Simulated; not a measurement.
**Ideal shear of a crystal plane in BaTiO₃**

These are results of an electronic-structure code, DFT PBE+U, scalar-relativistic, plane waves, PAW, not measurements. Cutoff 420 eV, Γ-centred 7×7×3 k-points, Gaussian smearing of 0.05 eV. U_eff on d shells: Ti 4 eV. No spin polarisation. Energies are free energies at this smearing, counted from the undisturbed cell; pressure is positive in compression.

Reference structure (relaxed at this level; it needn't be the usual structure):

```
Ba Ti O
1.0
     0.00000   -4.02887    0.00000
     0.00000    0.00000   -4.02887
    12.08662    0.00000    0.00000
Ba Ti O
3 3 9
Direct
  0.50000 0.50000 0.91667
  0.50000 0.50000 0.25000
  0.50000 0.50000 0.58333
  0.00000 0.00000 0.75000
  0.00000 0.00000 0.08333
  0.00000 0.00000 0.41667
  0.00000 0.00000 0.91667
  0.00000 0.00000 0.25000
  0.00000 0.00000 0.58333
  0.50000 0.00000 0.08333
  0.50000 0.00000 0.41667
  0.50000 0.00000 0.75000
  0.00000 0.50000 0.08333
  0.00000 0.50000 0.41667
  0.00000 0.50000 0.75000
```

The cut lies on the cell's a–b face, a (1 0 0) plane (indices in the standard cell, whose axes needn't be the Cartesian ones shown) of area 16.23 Å², between layers 2.01 Å apart. Vector c is tilted by f times 1·a + 0·b (length 4.029 Å) with the atoms' Cartesian places fixed: one unrelaxed fault a cell. The traction is dγ/du, the slope of γ against the slip u in Å. Some rows repeat others by symmetry and weren't run.

```
     f  γ (mJ/m²) traction (GPa)
0.0000          0             0.0
0.1000        436            21.7
0.2000       1736            42.1
0.3000       3696            52.6
0.4000       5666            40.4
0.5000       6555             0.0
0.6000       5666           -40.4
0.7000       3696           -52.6
0.8000       1736           -42.1
0.9000        436           -21.7
```

Read off the first barrier and the stress needed to climb it, and compare with Frenkel's sinusoid.

The first sampled maximum lies at f = 0.500, a slip of 2.01 Å, with γ ≈ 6555 mJ/m², which stands in for the unstable fault energy γ_us, and the steepest sampled slope before it is 52.6 GPa. A sinusoid γ = γ_us sin²(πu/λ) with its maximum there has λ = 4.03 Å and a largest slope πγ_us/λ = 51.1 GPa (1 mJ/m² per Å = 0.01 GPa).

Is there a metastable fault on this line?

Apart from points where γ returns to about zero, no local minimum shows among the samples, so at this sampling the line offers no fault for a dislocation to split on; a fault can still lie off the line.

The cut is rigid; relaxing the faces lowers these energies and usually the stresses.